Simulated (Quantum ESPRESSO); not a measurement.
Input of a Quantum ESPRESSO 7.5 run:

File run.py:

```python
import numpy as np
from ase.calculators.espresso import Espresso, EspressoProfile
from ase.io import read

atoms = read('POSCAR')
atoms.set_initial_magnetic_moments([0.5, 0.0])

input_data = {
    'control': {'calculation': 'scf', 'prefix': 'pwscf', 'outdir': './tmp', 'tprnfor': True, 'tstress': True, 'disk_io': 'nowf'},
    'system': {'ecutwfc': 84.0, 'nbnd': 18, 'input_dft': 'revpbe', 'occupations': 'smearing', 'smearing': 'fd', 'degauss': 0.00367493, 'nspin': 2},
    'electrons': {'conv_thr': 4e-10, 'electron_maxstep': 120, 'mixing_beta': 0.3},
}
pseudopotentials = {'O': 'O.upf', 'Zr': 'Zr.upf'}
profile = EspressoProfile(command='pw.x', pseudo_dir='pseudo')
atoms.calc = Espresso(profile=profile, input_data=input_data, pseudopotentials=pseudopotentials, kpts=(10, 10, 10), koffset=(0, 0, 0))

print(f'energy {atoms.get_potential_energy():.8f} eV')
print('forces (eV/A)')
print(np.round(atoms.get_forces(), 6))
print('stress (eV/A^3, Voigt)')
print(np.round(atoms.get_stress(), 8))
print(f'Fermi level {atoms.calc.get_fermi_level():.4f} eV')
```

The input POSCAR:

```
ZrO
1.0
    0.0000000000      2.4883720670      2.4883720670
    2.4883720670      0.0000000000      2.4883720670
    2.4883720670      2.4883720670      0.0000000000
Zr O
1 1
Direct
    0.0000000000      0.0000000000      0.0000000000
    0.5000000000      0.5000000000      0.5000000000
```

Potentials or basis: PseudoDojo 0.5 SR PBE standard.

Command:

```console
$ OMP_NUM_THREADS=1 python run.py
```

(1) Predict the band gap on the k mesh.

(2) Predict the net moment.

(3) Predict the absolute moment.

(4) Predict the pressure.

## Answers

(1) none (metal or under the smearing width).

(2) 0.00 μB per cell.

(3) 0.00 μB per cell.

(4) -25.2 GPa.

Caveat: the potentials were made for another functional, which shifts forces and pressure.

Timing: the revPBE single point behind this (2 atoms in its input) took 50 s on one thread of Intel Xeon 6975P-C (Granite Rapids). The host was shared, so the time is rough.
